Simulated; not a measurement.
SrMg2Sb2: a fit and a missing row

SrMg2Sb2, P-3m1, a = 4.747 Å, c = 7.879 Å. The structure is a COD entry; whether it is the stable form wasn't checked. The program: PBE, PAW, 420 eV, Γ-centred 9×9×4 mesh on 5 atoms, Gaussian smearing 0.02 eV; no spin polarisation. Shape and atoms are relaxed at each volume; pressure is positive in compression.

| V (Å³/atom) | P (GPa) |
| --- | --- |
| 27.058 | 6.29 |
| 27.980 | 4.33 |
| 28.903 | 2.66 |
| 29.825 | 1.23 |
| 30.748 | 0.01 |
| 31.670 | ? |
| 32.593 | -1.94 |
| 33.823 | -2.94 |

**Question.** Take V0 = 30.748 Å³/atom, count pressures from its P0 = 0.01 GPa, fit the third-order Birch–Murnaghan form to the other rows, and predict the missing pressure.

**Answer.** With the Eulerian strain f = ½[(V0/V)^(2/3) − 1] and y = (P − P0)/[3f(1 + 2f)^(5/2)], the form is the line y = B0 + 1.5 B0 (B0′ − 4) f. Rows (f, y): 0.04448, 38.0; 0.03245, 37.9; 0.02106, 37.8; 0.01026, 37.7; -0.01905, 37.6; -0.03078, 37.4. Means f = 0.009737, y = 37.733; Σ(Δf)² = 0.004322, ΣΔfΔy = 0.03113; the slope is their ratio. y = 37.66 + 7.203 f GPa, so B0 = 37.7 GPa and B0′ = 4 + 2 × (7.203)/(3 × 37.66) = 4.13. At V = 31.670, f = -0.00975, y = 37.59 and P = -1.04 GPa. The run gave -1.04 GPa, the same to the digits shown.

Wall times with 5 atoms in the input, where recorded: PBE fixed-volume relaxation (7 runs), 34 to 39 s each on one thread (processor not recorded); PBE cell relaxation, 36 s on one thread of Intel Xeon Platinum 8175M (Skylake/Cascade Lake). This isn't a like-for-like benchmark. Some hosts were shared with other jobs. The program was a development build.
